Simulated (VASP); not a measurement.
# What a denser k mesh costs: ion-clamped dielectric tensor

VASP 6.6.1. In each row only this setting changes. Both runs of a row used the same kind of processor and as many cores (2 or 4) on a shared host; rows can differ in both.

| Material | Functional | Atoms | k mesh, loosest | Irreducible k points | Time (s) | k mesh, tightest | Irreducible k points | Time (s) | Ratio |
|---|---|---|---|---|---|---|---|---|---|
| C (Fd-3m) | PBE | 2 | 6 × 6 × 6 | 16 | 7.6 | 14 × 14 × 14 | 104 | 28 | 3.7 |
| BN (F-43m) | LDA | 2 | 6 × 6 × 6 | 16 | 6.3 | 14 × 14 × 14 | 104 | 40 | 6.3 |
| Si (Fd-3m) | PBE | 2 | 4 × 4 × 4 | 8 | 9.5 | 16 × 16 × 16 | 145 | 84 | 8.9 |
| MgO (Fm-3m) | LDA | 2 | 6 × 6 × 6 | 16 | 21 | 16 × 16 × 16 | 145 | 123 | 5.8 |
| GaN (F-43m) | PBE | 2 | 6 × 6 × 6 | 16 | 24 | 16 × 16 × 16 | 145 | ? | ? |
| GaP (F-43m) | PBEsol | 2 | 4 × 4 × 4 | 8 | 19 | 16 × 16 × 16 | 145 | 149 | 7.9 |
| RuS₂ (Pa-3) | PBEsol | 12 | 2 × 2 × 2 | 4 | 103 | 6 × 6 × 6 | 24 | 476 | 4.6 |
| HfSiO₄ (I4_1/amd) | PBEsol | 12 | 3 × 3 × 3 | 6 | 172 | 7 × 7 × 7 | 40 | 704 | 4.1 |
| ZrO₂ (P4_2/nmc) | LDA | 6 | 4 × 4 × 4 | 18 | 423 | 8 × 8 × 6 | 60 | 994 | 2.3 |

About how long would the open run take?

It took 133 s, 5.5 times the time of the loosest run.

The tightest run takes 2.3 to 8.9 times as long as the loosest, 5.5 times in the median. These times include fixed costs, such as the start and steps that the setting doesn't touch.
